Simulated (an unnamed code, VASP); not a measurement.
# Al35PtN35 (V_N-Pt_Al): VASP beside the unnamed code, part 2 of 2

Wanted: the spread between two codes on one cell, functional and k mesh. Of the first pair: The structure shown is the start of the unnamed-code relaxation below; VASP solves that cell, so the two are compared at the walk's first step.

VASP 6.6.1 and the unnamed code.

So far: The structure; the unnamed code: relaxation, r2SCAN.

**3. VASP: single point, r2SCAN, start cell, pair 1**

Level of this step: r2SCAN, spin-polarised from a ferromagnetic start; plane waves and PAW (Al, N, Pt) (VASP).

The same cell, functional and mesh now go to VASP, with its own data sets.

Lines of VASP's logs that name or quote its potential files are left out.

Contents of INCAR:

```
SYSTEM = Al35PtN35
PREC = Accurate
ENCUT = 580
EDIFF = 1E-06
NELM = 200
ISMEAR = 0
SIGMA = 0.01
LREAL = Auto
ALGO = Normal
METAGGA = R2SCAN
LASPH = .TRUE.
NBANDS = 200
ISPIN = 2
MAGMOM = -0 -0 0 0 -0 -0 -0 0 0 0 -0 0 -0 0.01 0 0 0.01 -0 -0 0 -0 0 -0 0 -0 0 -0 0 0 0 0 -0 -0 0 0 0.03 -0 0 -0 0 0 0 0 0 0.01 0 -0 0.06 0.01 0 0.02 0.01 0.01 -0 0 0 0 0 0.01 0 0 -0 0.08 0.09 0.02 0.21 0.25 0 0.02 -0 0.5
LMAXMIX = 4
LORBIT = 11
LWAVE = .FALSE.
LCHARG = .FALSE.
ISIF = 2
ISYM = 0
NUPDOWN = 2
GGA_COMPAT = .FALSE.
LMIXTAU = .TRUE.
NCORE = 2
```

Contents of POSCAR:

```
Al35PtN35
1.0
    9.3195655359      0.0000000860      0.0000000000
   -4.6597828424      8.0709804634      0.0000000000
    0.0000000000      0.0000000000      9.9564777190
Al N Pt
35 35 1
Direct
    0.2223230132      0.1058091994      0.2499376858
    0.1165834285      0.2269302965      0.5010624380
    0.2278009938      0.1160758578      0.7503902696
    0.1146913349      0.2203740919      0.9973216714
    0.2191386214      0.4431675925      0.2539501490
    0.1160156732      0.5601590799      0.4972870065
    0.2226780857      0.4426322176      0.7449717871
    0.1161004250      0.5612200414      0.9993605450
    0.2200780359      0.7726187679      0.2523518930
    0.1051015834      0.8859709206      0.4983847843
    0.2226613348      0.7818864151      0.7530427137
    0.1129704756      0.8949068856      0.9990893648
    0.5499132389      0.1087478723      0.2516302523
    0.4388519079      0.2216983389      0.4999798262
    0.5579040773      0.1166866846      0.7517514940
    0.4421696377      0.2181043518      0.0033480998
    0.5526536988      0.4418687381      0.2452915648
    0.4502437199      0.5581427166      0.5013435615
    0.5501383484      0.4412296584      0.7519914383
    0.4478707599      0.5612342865      0.9976713935
    0.5545241126      0.7727951989      0.2469486770
    0.4484399973      0.8910076036      0.4957655849
    0.5495306731      0.7753065419      0.7506552228
    0.4392446141      0.8849015302      0.0020028449
    0.8852679282      0.1102039496      0.2535876714
    0.7824742587      0.2233818978      0.5026817858
    0.8924249757      0.1135606668      0.7536754675
    0.7747543435      0.2213888314      0.0039385696
    0.8930098627      0.4480863186      0.2461565294
    0.8895687268      0.4396625589      0.7509913858
    0.7732752359      0.5559720971      0.9972222386
    0.8849178252      0.7719107923      0.2508888254
    0.7751246674      0.8827353710      0.5000250230
    0.8886263748      0.7724891606      0.7509690888
    0.7816217982      0.8917414638      0.0034423098
    0.2191873812      0.1049510633      0.4398672024
    0.1119745776      0.2247918947      0.1949507702
    0.2251129801      0.1105974652      0.9444437346
    0.1141840226      0.2211526838      0.6940127016
    0.2209418150      0.4385551417      0.4403733051
    0.1160988602      0.5607385634      0.1919905868
    0.2256089974      0.4505344793      0.9395349705
    0.1137795309      0.5521750437      0.6914299609
    0.2169940178      0.7757932273      0.4377696735
    0.1072986288      0.8846125973      0.1936765244
    0.2228182635      0.7727416773      0.9406359623
    0.1118150551      0.8863908199      0.6861821211
    0.5493961775      0.1076045168      0.4400379455
    0.4432122474      0.2234298509      0.1857823672
    0.5553446716      0.1057294038      0.9395045380
    0.4433597798      0.2247616594      0.6863827945
    0.4500624804      0.5586792065      0.1924939777
    0.5542393676      0.4390058889      0.9424127954
    0.4468810936      0.5598090569      0.6867587306
    0.5561012641      0.7749430172      0.4444680262
    0.4460714392      0.8939830786      0.1931232163
    0.5524357195      0.7768799566      0.9446924169
    0.4444722670      0.8883573680      0.6854025281
    0.8896697063      0.1165305662      0.4420290111
    0.7804349422      0.2187285598      0.1899454861
    0.8904274876      0.1131061991      0.9356710538
    0.7839604190      0.2254071783      0.6900928415
    0.8853876407      0.4427461992      0.4445409436
    0.7785690570      0.5508064297      0.1916699915
    0.8923257602      0.4422524549      0.9424131972
    0.7755768189      0.5494419115      0.6902700125
    0.8928299557      0.7810701503      0.4367265335
    0.7824803242      0.8883537713      0.1922390683
    0.8939189601      0.7832591036      0.9394581361
    0.7834967521      0.8908784955      0.6886479530
    0.7753491608      0.5588282556      0.5015261562
```

Contents of KPOINTS:

```
Points of the shifted mesh
1
Reciprocal
 0.2500000000  0.2500000000  0.2500000000 1
```

Potentials, in the order of the species: Al, N and Pt (PBE family, release 64).

Launch:

```bash
mpirun -np 8 vasp_std
```

Numbers of over 12 decimals in the logs are rounded to 6 here.

The program printed:

```text
[banner, memory and clock lines left out]
running    8 mpi-ranks, on    1 nodes
[...]
|                                                                             |
|               ----> ADVICE to this user running VASP <----                  |
|                                                                             |
|     You enforced a specific xc type in the INCAR file but a different       |
|     [... a line on the potential file left out ...]
|     I HOPE YOU KNOW WHAT YOU ARE DOING!                                     |
|                                                                             |

 LDA part: xc-table for (None), standard interpolation
 POSCAR, INCAR and KPOINTS ok, starting setup
[...]
entering main loop
       N       E                     dE             d eps       ncg     rms          rms(c)
DAV:   1     0.115368657190E+04    0.11537E+04   -0.14888E+05   800   0.149E+03
DAV:   2    -0.717333429630E+03   -0.18710E+04   -0.17791E+04   984   0.300E+02
DAV:   3    -0.869948329827E+03   -0.15261E+03   -0.15118E+03   984   0.921E+01
DAV:   4    -0.872449007340E+03   -0.25007E+01   -0.24905E+01   960   0.122E+01
[...]
DAV:  17    -0.714992784658E+03   -0.26182E-04   -0.21511E-05   896   0.150E-02    0.921E-03
DAV:  18    -0.714992790158E+03   -0.54995E-05   -0.47786E-06   872   0.735E-03    0.546E-03
DAV:  19    -0.714992790139E+03    0.18721E-07   -0.14099E-06   576   0.383E-03
   1 F= -.71499279E+03 E0= -.71499279E+03  d E =-.113853E-25  mag=     2.0000
```

Parts of OUTCAR (step 3):

```text
  FREE ENERGIE OF THE ION-ELECTRON SYSTEM (eV)
  ---------------------------------------------------
  free  energy   TOTEN  =      -714.9927901389 eV

  energy  without entropy=     -714.9927901389  energy(sigma->0) =     -714.99279014

 magnetization (x)
# of ion       s       p       d       tot
------------------------------------------
    1        0.000   0.000   0.000   0.000
    2       -0.000  -0.000   0.000  -0.000
    3        0.000   0.000   0.000   0.001
    4        0.000   0.000   0.000   0.000
    5        0.000  -0.000   0.000  -0.000
    6       -0.001  -0.001   0.000  -0.001
    7        0.000   0.000   0.000   0.001
    8        0.000   0.001   0.000   0.001
    9       -0.000   0.000   0.000   0.000
   10       -0.001  -0.000   0.000  -0.001
   11        0.000   0.000   0.000   0.000
   12        0.000   0.001   0.000   0.001
   13       -0.000  -0.000   0.000  -0.000
[...]
--------------------------------------------------
tot          0.068   0.717   0.688   1.474
```

The run ends at a pressure of 2.41 GPa, with forces up to 5.8 eV/Å.

**4. Side by side**

Known differences besides the potentials themselves: VASP starts from the moments at which the unnamed code ended; VASP keeps PBE cores, the unnamed code makes them for the functional; fixed occupations in the unnamed code, narrow Gaussian smearing in VASP; the data sets hold 298 valence electrons in the unnamed code (on its PAW soft_1 files) and 290 in VASP; the cutoff is 500 eV in the unnamed code and 580 eV in VASP (PREC = Accurate, projectors in real space). Total energies have different zeros and are not compared.

Forces on 7 of the 71 atoms, those with the largest forces and the largest differences (eV/Å; atoms numbered as in POSCAR):

```tsv
atom	unnamed code x, y, z	VASP x, y, z
Al4	-1.118, 1.116, 0.850	-1.121, 1.117, 0.845
Al12	0.566, -1.529, 0.819	0.571, -1.534, 0.819
N46	-1.020, 1.715, 0.018	-1.027, 1.727, 0.019
N63	4.248, -1.650, -2.447	4.338, -1.707, -2.490
N66	-0.206, -0.248, 5.688	-0.206, -0.251, 5.821
N67	-0.828, 3.814, -1.512	-0.837, 3.919, -1.551
Pt71	-3.883, -2.195, -1.739	-3.965, -2.230, -1.798
```

The forces differ by 17 meV/Å r.m.s., which is 1.7 % of the r.m.s. force of 1.000 eV/Å (both taken over all components). Moments aren't recorded for both runs of this pair, so they may hold unlike magnetic states.

**5. The unnamed code: relaxation, r2SCAN**

This run makes the geometry at which the two programs are then compared.

The structure compared here is the end of the unnamed-code relaxation.

This is the run of step 2 again, met here at its other cell.

**6. VASP: single point, r2SCAN, relaxed atoms in a fixed cell, pair 2**

The same cell, functional and mesh now go to VASP, with its own data sets.

INCAR is that of step 3.

Contents of POSCAR:

```
Al35PtN35
1.0
    9.3195655399      0.0000000901      0.0000000000
   -4.6597828399      8.0709804601      0.0000000000
    0.0000000000      0.0000000000      9.9564777200
Al N Pt
35 35 1
Direct
    0.2235647582      0.1113748579      0.2513180542
    0.1146209948      0.2237988693      0.5009904851
    0.2193471675      0.1086195422      0.7515472786
    0.1116976095      0.2224966720      0.0013669863
    0.2259991360      0.4456300272      0.2521825983
    0.1156310402      0.5557450536      0.5007391983
    0.2217237657      0.4442989016      0.7513181748
    0.1119629307      0.5556204535      0.0001060782
    0.2237245770      0.7781143599      0.2505987730
    0.1083038249      0.8831282947      0.5009470944
    0.2217045009      0.7770826362      0.7508231908
    0.1109567994      0.8882233874      0.0001656522
    0.5583775140      0.1124604353      0.2503894729
    0.4450530527      0.2156310169      0.5056168335
    0.5565899833      0.1109008861      0.7519469167
    0.4443160345      0.2217622459      0.0002380985
    0.5620048123      0.4482564274      0.2409485729
    0.4592762061      0.5635000062      0.5048429863
    0.5527246542      0.4434406111      0.7501374157
    0.4448338999      0.5563724500      0.9996761128
    0.5578948182      0.7802861151      0.2507651856
    0.4443149120      0.8888294051      0.5016264075
    0.5556346195      0.7788354880      0.7520227664
    0.4448202971      0.8894122117      0.0010623108
    0.8907934088      0.1119748044      0.2510278144
    0.7815153121      0.2240551271      0.5005684511
    0.8893398277      0.1110956800      0.7503246781
    0.7793129757      0.2230886679      0.9999699478
    0.8936184121      0.4451703073      0.2517883931
    0.8888832060      0.4437933438      0.7459046819
    0.7792686251      0.5553405668      0.9948884597
    0.8898376768      0.7786792595      0.2486595349
    0.7771905994      0.8893459914      0.5008605289
    0.8865436244      0.7760611173      0.7467356630
    0.7786509745      0.8895144490      0.9996124120
    0.2255456314      0.1111568011      0.4423307357
    0.1136901817      0.2231005299      0.1921278088
    0.2219243033      0.1107031077      0.9419685202
    0.1117536676      0.2219750463      0.6915921483
    0.2340952654      0.4471061141      0.4427573421
    0.1154260384      0.5563778581      0.1904381959
    0.2225235125      0.4443293831      0.9418627895
    0.1124533841      0.5555372453      0.6911278353
    0.2237239620      0.7781010797      0.4410422653
    0.1130672754      0.8896331296      0.1909270292
    0.2226656437      0.7782257201      0.9412456595
    0.1099088956      0.8870887753      0.6908527767
    0.5575437487      0.1109677756      0.4410220108
    0.4465779518      0.2238474349      0.1925256451
    0.5561238549      0.1117995808      0.9420251658
    0.4419433711      0.2191363307      0.6940190625
    0.4481002219      0.5571569644      0.1914430633
    0.5543918928      0.4437461438      0.9425229470
    0.4434409769      0.5568574414      0.6951045715
    0.5567619087      0.7830268680      0.4406497453
    0.4460038814      0.8902112417      0.1912255878
    0.5558990366      0.7789047474      0.9420165126
    0.4443425824      0.8892278003      0.6919550085
    0.8921202867      0.1118494559      0.4414450795
    0.7797789646      0.2227980208      0.1902852172
    0.8898860808      0.1117978014      0.9409076541
    0.7775731234      0.2205728919      0.6909772875
    0.9000576549      0.4407701130      0.4386559765
    0.7843483380      0.5573857148      0.1867627509
    0.8902707251      0.4445861528      0.9385526348
    0.7728513566      0.5517095756      0.6970704462
    0.8888724101      0.7845302562      0.4367061887
    0.7792588447      0.8898816867      0.1896050447
    0.8891006315      0.7782016828      0.9391047895
    0.7770836909      0.8890434202      0.6911843693
    0.7013694688      0.5089513026      0.4745094288
```

KPOINTS is that of step 3.

Launch:

```bash
mpirun -np 8 vasp_std
```

The program printed:

```text
[banner, memory and clock lines left out]
running    8 mpi-ranks, on    1 nodes
[...]
[... a notice as in an earlier step ...]

 LDA part: xc-table for (None), standard interpolation
 POSCAR, INCAR and KPOINTS ok, starting setup
[...]
entering main loop
       N       E                     dE             d eps       ncg     rms          rms(c)
DAV:   1     0.114212517088E+04    0.11421E+04   -0.14883E+05   800   0.149E+03
DAV:   2    -0.722491972451E+03   -0.18646E+04   -0.17777E+04   976   0.299E+02
DAV:   3    -0.874699195095E+03   -0.15221E+03   -0.15079E+03   976   0.922E+01
DAV:   4    -0.877213512813E+03   -0.25143E+01   -0.25042E+01   960   0.122E+01
[...]
DAV:  18    -0.719721412643E+03   -0.38468E-05   -0.17213E-05   888   0.124E-02    0.492E-03
DAV:  19    -0.719721419136E+03   -0.64926E-05   -0.41020E-06   816   0.559E-03    0.150E-03
DAV:  20    -0.719721419288E+03   -0.15191E-06   -0.49128E-07   496   0.234E-03
   1 F= -.71972142E+03 E0= -.71972142E+03  d E =-.373405E-24  mag=     2.0000
```

Hardware: 8 MPI ranks of Intel Xeon Platinum 8488C (Sapphire Rapids), shared host.

OUTCAR, selected parts (step 6):

```text
  FREE ENERGIE OF THE ION-ELECTRON SYSTEM (eV)
  ---------------------------------------------------
  free  energy   TOTEN  =      -719.7214192878 eV

  energy  without entropy=     -719.7214192878  energy(sigma->0) =     -719.72141929

 magnetization (x)
# of ion       s       p       d       tot
------------------------------------------
    1       -0.000  -0.000   0.000  -0.000
    2       -0.000  -0.000   0.000  -0.000
    3        0.000   0.001   0.000   0.001
    4        0.000   0.000   0.000   0.000
    5        0.000  -0.000   0.000  -0.000
    6       -0.001  -0.000   0.000  -0.001
    7       -0.000  -0.000   0.000  -0.000
    8        0.000   0.000   0.000   0.000
    9       -0.000   0.000   0.000  -0.000
   10       -0.001   0.001   0.000  -0.000
   11       -0.000   0.000   0.000  -0.000
   12        0.000   0.000   0.000   0.000
   13       -0.000  -0.000   0.000  -0.001
[...]
--------------------------------------------------
tot          0.103   0.905   0.536   1.545
```

The run ends at a pressure of -0.02 GPa, with forces up to 0.066 eV/Å.

**7. Differences**

What differs besides the data sets and the points named for the pairs above, as far as they apply: the data sets hold 298 valence electrons in the unnamed code (on its PAW soft_1 files) and 290 in VASP; site moments are counted in spheres of each program's own size. Total energies have different zeros and are not compared.

Both answers:

```tsv
quantity	unnamed code	VASP	difference
total moment, fixed by the input (μB)	2.00	2.00	0.00
moment on Pt71 (μB)	0.50	0.68	-0.18
moment on N67 (μB)	0.25	0.25	+0.01
moment on N66 (μB)	0.21	0.21	+0.01
moment on N64 (μB)	0.10	0.09	+0.01
moment on N63 (μB)	0.08	0.08	0.00
moment on N48 (μB)	0.06	0.05	0.00
```

The largest component of a force difference here is 45 meV/Å.

**8. Results**

| Quantity | Value |
| --- | --- |
| r.m.s. force difference (single point, r2SCAN, start cell, pair 1) | 1.7 % of the r.m.s. force |
| difference in moment on Pt71 (single point, r2SCAN, relaxed atoms in a fixed cell, pair 2) | -0.18 μB |
| r.m.s. force difference (single point, r2SCAN, relaxed atoms in a fixed cell, pair 2) | 7.0 meV/Å |

**Reading.** The r.m.s. force difference is 7.0 meV/Å (single point, r2SCAN, relaxed atoms in a fixed cell, pair 2), within the 12 meV/Å picked in this series as the mark of a large difference. The data sets hold unlike numbers of valence electrons (298 in the unnamed code and 290 in VASP), so part of the differences may come from the potentials. How closely two codes agree says nothing of how well the functional describes the real material.

[Lines on the potential files, build, host, timing and source positions are cut from VASP's logs without a mark.]

[Logs are printed without paths, hosts, clocks, repeated set-up lines and the standing remarks that a program may print on its own settings, such as how far it seeks lower states.]

[Hosts, paths, dates, database ids (printed as entryN), source tags and the programs' standing remarks are cut or masked in the printed files.]

[VASP runs that did not converge can be left out without a line of their own.]
